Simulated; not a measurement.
**NbN: a surface, (100), 4 layers**

What do the surfaces of NbN (100), 4 layers cost, and how tightly do they hold an electron? Methods of the runs shown: LAPW. Companion runs by PAW are cited. Its runs: bulk in the slab's orientation (LAPW); the reference run (LAPW); at the positions relaxed by PAW (LAPW); no relativity (LAPW).

Method: DFT PBE, with the methods named in each step.

### 1 The system as given

The structure is cubic, space group Fm-3m (No. 225). The conventional cell has a = 4.422 Å, b = 4.422 Å, c = 4.422 Å, α = 90.00°, β = 90.00°, γ = 90.00°. Nb (site symmetry m-3m) is surrounded by 6 N at 2.21 Å. Around N (site symmetry m-3m) lie 6 Nb at 2.21 Å.

Coordinates:

```cif
data_structure
_symmetry_space_group_name_H-M 'P 1'
_symmetry_Int_Tables_number 1
_cell_length_a 3.1268
_cell_length_b 3.1268
_cell_length_c 4.4219
_cell_angle_alpha 90.000
_cell_angle_beta 90.000
_cell_angle_gamma 90.000
_cell_volume 43.23
loop_
_atom_site_label
_atom_site_type_symbol
_atom_site_fract_x
_atom_site_fract_y
_atom_site_fract_z
_atom_site_occupancy
Nb1 Nb 0.00000 0.00000 0.00000 1
Nb2 Nb 0.50000 0.50000 0.50000 1
N1 N 0.50000 0.50000 0.00000 1
N2 N 0.00000 0.00000 0.50000 1
```

Atoms are numbered in the order of the input: Nb1, Nb2, N3, N4.

### 2 Bulk in the slab's orientation, LAPW

The input, input.yaml:

```yaml
crystal:
  lattice:
    - [2.2109713329, 2.2109713329, 0.0]
    - [-2.2109713329, 2.2109713329, 0.0]
    - [0.0, 0.0, 4.4219426657]
  atoms:
    - { symbol: Nb, position: [0.0, 0.0, 0.0] }
    - { symbol: Nb, position: [0.5, 0.5, 0.5] }
    - { symbol: "N", position: [0.5, 0.5, 0.0] }
    - { symbol: "N", position: [0.0, 0.0, 0.5] }
kpoints:
  mp_grid: { grid: [13, 13, 9] }
scf:
  occupations: { method: fermi_dirac, width: 0.1 }
hamiltonian:
  xc: pbe
  pseudopotentials: { kind: all_electron, lapw: { basis_error: 0.001 } }
output:
  forces: true
  stress: true
  eigenvalues: true
```

On the command line:

```bash
> dft run input.yaml --threads 3 --pin off --max-ram 8192MiB --backend cpu --events-out ev --progress --plain --runs-dir out
```

### 4 Slab as cut, LAPW

The input, input.yaml:

```yaml
crystal:
  lattice:
    - [3.126785645, 0.0, 0.0]
    - [0.0, 3.126785645, 0.0]
    - [0.0, 0.0, 22.6329]
  atoms:
    - { symbol: Nb, position: [0.0, 0.0, 0.3534674302] }
    - { symbol: "N", position: [0.5, 0.5, 0.3534674302] }
    - { symbol: Nb, position: [0.5, 0.5, 0.4511558097] }
    - { symbol: "N", position: [0.0, 0.0, 0.4511558097] }
    - { symbol: Nb, position: [0.0, 0.0, 0.5488441897] }
    - { symbol: "N", position: [0.5, 0.5, 0.5488441897] }
    - { symbol: Nb, position: [0.5, 0.5, 0.6465325698] }
    - { symbol: "N", position: [0.0, 0.0, 0.6465325698] }
kpoints:
  mp_grid: { grid: [13, 13, 1] }
scf:
  occupations: { method: fermi_dirac, width: 0.1 }
hamiltonian:
  xc: pbe
  pseudopotentials: { kind: all_electron, lapw: { basis_error: 0.001 } }
output:
  forces: true
  stress: true
  eigenvalues: true
  populations: true
  dos: { projected: true, de: 0.2, e_range: [-14, 8] }
efield:
  axis: 3
  amplitude: 0
  dipole_correction: true
```

### 5 At the positions relaxed by PAW, LAPW

The input, input.yaml:

```yaml
crystal:
  lattice:
    - [3.126785645, 0.0, 0.0]
    - [0.0, 3.126785645, 0.0]
    - [0.0, 0.0, 22.6329]
  atoms:
    - { symbol: Nb, position: [0.0, 0.0, 0.3592985092] }
    - { symbol: "N", position: [0.5, 0.5, 0.3449984527] }
    - { symbol: Nb, position: [0.5, 0.5, 0.4458568795] }
    - { symbol: "N", position: [0.0, 0.0, 0.4530674125] }
    - { symbol: Nb, position: [0.0, 0.0, 0.5541431203] }
    - { symbol: "N", position: [0.5, 0.5, 0.5469325874] }
    - { symbol: Nb, position: [0.5, 0.5, 0.6407014905] }
    - { symbol: "N", position: [0.0, 0.0, 0.6550015467] }
kpoints:
  mp_grid: { grid: [13, 13, 1] }
scf:
  occupations: { method: fermi_dirac, width: 0.1 }
hamiltonian:
  xc: pbe
  pseudopotentials: { kind: all_electron, lapw: { basis_error: 0.001 } }
output:
  forces: true
  stress: true
  eigenvalues: true
efield:
  axis: 3
  amplitude: 0
  dipole_correction: true
```

### 6 No relativity, LAPW

input.yaml: that of step 5 with these lines changed.

```diff
@@ -20,3 +20,6 @@
   xc: pbe
-  pseudopotentials: { kind: all_electron, lapw: { basis_error: 0.001 } }
+  pseudopotentials:
+    kind: all_electron
+    lapw: { basis_error: 0.001 }
+    relativity: none
 output:
```

(Steps that only read results are left out.)

Q: Predict the outcome of this session. Wanted: surface energy; work function; core-level shifts among the layers (for each run or level that gives them).

**Answer**, as computed:

```
                                      quantity                    value
                surface energy (LAPW, relaxed)                0.91 J/m²
                 work function (LAPW, relaxed)                  3.20 eV
                 surface energy (PAW, relaxed)                0.90 J/m²
                  work function (PAW, relaxed)                  3.20 eV
core-level shifts among the layers (PAW holes)  Nb1 +0.00, Nb3 -0.14 eV
```

In words: By LAPW the surface costs 1.53 J/m² as cut and 0.91 J/m² relaxed. No relativity moves the work function by +0.06 eV (LAPW). Thickness wasn't converged, and no reconstruction was sought.

**Sources of the measured values.**

Cubic niobium nitride is a superconductor whose nitrogen content varies, which affects both its lattice parameter and its transition temperature.

X-ray diffraction on polycrystalline films sputtered at $300\,^{\circ}\mathrm{C}$ gives $a = 4.42$ Å on silicon, $4.44$ Å on MgO and $4.46$ Å on steel [2]. The films were deposited on all substrates simultaneously [2], so the spread may owe more to stress than to composition. An epitaxial (111) film grown on GaN by molecular beam epitaxy has $a \approx 4.34$ Å [3]. The usual bulk value is roughly $4.4$ Å; the films on steel and GaN lie furthest from it, on opposite sides, and are poor references for the unstrained crystal.

The highest $T_\mathrm{c}$ in a series of magnetron-sputtered films, grown with varied power and nitrogen flow, is $15.5$ K, taken at zero resistance in a film about $300$ nm thick [4]. An experimental value quoted from earlier work is $14.94$ K [1]. A $2.9$ nm film on GaN has its resistive transition at $12.8$ K [3]; such thinness commonly lowers $T_\mathrm{c}$.

Raman spectra of zone-annealed single crystals show a low-frequency acoustic peak at $182$ cm$^{-1}$ at ambient pressure [1]. At $30$ GPa, in a diamond-anvil cell without a pressure medium, this peak lies at $186$ cm$^{-1}$ and the high-frequency optical peak at $572$ cm$^{-1}$ [1]. First-order Raman scattering is forbidden in ideal rock salt, so these peaks, probably activated by defects, are better compared with a phonon density of states than with zone-centre frequencies.

Sources

[1] "Pressure-induced phonon frequency shifts in transition-metal nitrides" (2004, arXiv:cond-mat/0401163)
[2] "Transition metal nitride thin films deposited at CMOS compatible temperatures for tunable optoelectronic and plasmonic devices" (2020, arXiv:2005.05185)
[3] "Momentum-resolved electronic band structure and offsets in an epitaxial NbN/GaN superconductor/semiconductor heterojunction" (2021, arXiv:2103.07021)
[4] "Anodization-based process for the fabrication of all niobium nitride Josephson junction structures" (2017, doi:10.3762/bjnano.8.58)

Cost: 9 timed runs behind this (inputs of 2 to 8 atoms) took 1.4 to 80 s of wall time each (median 20 s), on 3 threads of Intel Xeon 6975P-C (Granite Rapids). The hosts were shared, so the times are rough. The program was a development build.
